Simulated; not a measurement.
Run this with the program's Python interface and show what comes out.

`fdcheck_li2s.py`:
```python
"""Do the forces of Li2S match the slope of the free energy, distorted."""

from dataclasses import dataclass
import warnings

import dft as az
import numpy as np


@dataclass
class Options:
    xc: str = "pbe"
    cutoff: int = 540
    kgrid: tuple[int, ...] = (4, 4, 4)
    scf_tol: float = 1e-09


opts = Options()

VECTORS = np.array([
    [0.00069, 2.83852, 2.87488],
    [2.8289, -0.03254, 2.90811],
    [2.80663, 2.84947, -0.01026],
])
SITES = [
    ("Li", (0.21447, 0.27404, 0.2569)),
    ("Li", (0.73452, 0.74682, 0.79112)),
    ("S", (0.02207, 0.01216, 0.00149)),
]


def crystal_on(cell):
    crystal = az.Crystal(lattice=az.Lattice.of(cell))
    for symbol, position in SITES:
        crystal = crystal.atom(symbol, position)
    return crystal


def main() -> None:
    warnings.simplefilter("ignore", az.DeckWarning)

    def solve(crystal):
        return (
            crystal.calculation()
            .functional(opts.xc)
            .occupations(az.OccupationsMethod.FIXED)
            .basis(opts.cutoff, xc_grid=2)
            .kpoints(*opts.kgrid)
            .scf(tolerance=opts.scf_tol)
            .forces()
            .stress()
            .run(threads=1)
        ).report


    centre = solve(crystal_on(VECTORS))
    start = crystal_on(VECTORS)
    # move one atom both ways along a Cartesian axis
    print(f"force on atom 0 along x: analytic {centre['forces_ev_ang'][0][0]:.4f} eV/A")
    for h in (0.005, 0.02):
        shift = np.eye(3)[0] * h @ np.linalg.inv(VECTORS)
        plus, minus = (solve(start.move(0, to=np.array(SITES[0][1]) + sign * shift))["lagrangian_ev"] for sign in (1, -1))
        print(f"  step {h} A: numerical {-(plus - minus) / (2 * h):.4f} eV/A")
    # P = -dF/dV; the difference feels the change of the plane-wave count with the cell
    volume = abs(np.linalg.det(VECTORS))
    larger, smaller = (solve(crystal_on(VECTORS * (1 + sign * 0.005) ** (1 / 3)))["lagrangian_ev"] for sign in (1, -1))
    numerical = -(larger - smaller) / (0.01 * volume) * 160.21766
    print(f"pressure: analytic {np.trace(centre['stress_gpa']) / 3:.3f}, numerical {numerical:.3f} GPa")


if __name__ == "__main__":
    main()
```

```console
$ python fdcheck_li2s.py
force on atom 0 along x: analytic 0.0634 eV/A
  step 0.005 A: numerical 0.0634 eV/A
  step 0.02 A: numerical 0.0634 eV/A
pressure: analytic 0.471, numerical 0.471 GPa
```

Caveats:
- The k-point mesh is coarse, and energy and stress weren't tested for convergence.
- The program warned that this SCF threshold is loose for forces or stresses.
- Of the deposited cell: the entry's cell lengths or inner coordinates differ somewhat from later room-temperature determinations.
- Pressure is positive in compression.
- The cell is a database structure, distorted on purpose.
- The central difference errs as the square of the step, so the shorter step is the fairer test; what remains comes from the finite grid and the SCF threshold.
- The script silences the warnings on its input, which a real study should read.
- Wall time of the script: 21 s on 1 thread of Arm Neoverse V1, on a shared host, peak memory 0.36 GiB.
